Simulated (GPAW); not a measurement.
HfPbO3:

```xyz
5
Lattice="4.1555 0.0000 0.0000 0.0000 4.1555 0.0000 0.0000 0.0000 4.1555" Properties=species:S:1:pos:R:3 pbc="T T T"
Pb    0.0000    0.0000    0.0000
Hf    2.0777    2.0777    2.0777
O     2.0777    2.0777    0.0000
O     2.0777    0.0000    2.0777
O     0.0000    2.0777    2.0777
```

The cell comes from a database or a generator and needn't be the stable form of this composition.

Base run:

```yaml
Program: GPAW 26.7.0
Functional: PBEsol
Potentials_or_basis: PAW data sets generated in the run's folder for this functional
Cutoff: 800 eV
Basis: pw
k_mesh: 7 × 7 × 7
Occupations: fermi-dirac, width 0.05 eV
Spin: no spin polarisation
Hubbard_terms: Hf d U = 6 eV
```

Its results: pressure 3.8 GPa.

**Question.** After a change of settings the same cell gave: pressure -2.9 GPa. Which change was it?
A. hubbard terms from Hf d U = 6 eV to Hf d U = 4 eV
B. hubbard terms from Hf d U = 6 eV to none
C. hubbard terms from Hf d U = 6 eV to Hf d U = 1 eV

**Answer.** C.

Not every run made on this cell is shown here.

Wall times with 5 atoms in the input: PBEsol band structure, 3.6 min; PBEsol+U band structure (6 runs), 3.6 to 3.9 min each. They ran on one thread of Arm Neoverse V2. This isn't a like-for-like benchmark. The hosts were shared, so the times are rough.
